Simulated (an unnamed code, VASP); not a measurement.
# One calculation of MnS (Browneite), two programs

File INCAR:

```
SYSTEM = MnS
ALGO = Fast
EDIFF = 1E-6
ENCUT = 520
GGA = PE
ISIF = 2
ISMEAR = 0
LASPH = .True.
LCHARG = .False.
LREAL = .False.
LWAVE = .False.
NBANDS = 16
NELM = 100
PREC = Accurate
SIGMA = 0.05
```

File KPOINTS:

```
k-points
0
Gamma
  10 10 10
  0 0 0
```

POSCAR

```
MnS
1.0
    0.0000000000      2.4887531611      2.4887531611
    2.4887531611      0.0000000000      2.4887531611
    2.4887531611      2.4887531611      0.0000000000
Mn S
1 1
Direct
    0.0000000000      0.0000000000      0.0000000000
    0.2500000000      0.2500000000      0.2500000000
```

Input for the unnamed code:

```yaml
crystal:
  lattice:
    - [0.0, 2.4887531611, 2.4887531611]
    - [2.4887531611, 0.0, 2.4887531611]
    - [2.4887531611, 2.4887531611, 0.0]
  atoms:
    - { symbol: Mn, position: [0.0, 0.0, 0.0] }
    - { symbol: S, position: [0.25, 0.25, 0.25] }
basis:
  ecutwfc: 420
  ecutrho_ratio: 4
kpoints:
  mp_grid: { grid: [10, 10, 10] }
hamiltonian:
  xc: pbe
scf:
  occupations: { method: gaussian, width: 0.05 }
output:
  forces: true
  stress: true
  eigenvalues: true
```

Alike in both runs: task single point; functional PBE; k mesh 10 × 10 × 10; occupations gaussian, width 0.05 eV; no spin polarisation.

|  | VASP | unnamed code |
| --- | --- | --- |
| version | VASP 6.6.1 | unnamed code |
| potentials or method | VASP PAW PBE potentials, release 64 (Mn_pv, S) | scalar-relativistic, plane waves, PAW |
| plane-wave cutoff (eV) | 520 | 420 |
| valence electrons in the cell | 19 | 21 |

```csv
,VASP,unnamed code,unnamed code less VASP
gap on the k mesh at the Fermi level (eV),none,none,-
pressure (GPa),0.6,0.1,-0.45
```

A gap of «none» marks a metal or a gap that the smearing closes. The two sets of potentials don't hold the same shells in valence.

Caveats: the run has no spin polarisation; semilocal functionals often make such compounds metallic where correlation or magnetic order opens a gap, which also shifts bond lengths. Spin polarisation is off, so any magnetic state and its effect on volume and gap are missing. With open d or f shells a metallic result of PBE can be an artefact of self-interaction; +U or a hybrid may open a gap.

Time and hardware:

- unnamed code: 1 s of wall time on 1 thread of an Intel Xeon 6975P-C (Granite Rapids), started by `dft run input.yaml --threads 1 --pin off --max-ram 2560MiB --backend cpu --events-out ev --progress --plain --runs-dir out`.

Each time is that of a single run on a shared host, so it is rough. A time includes anything else that the run computed. The unnamed code was a development build.
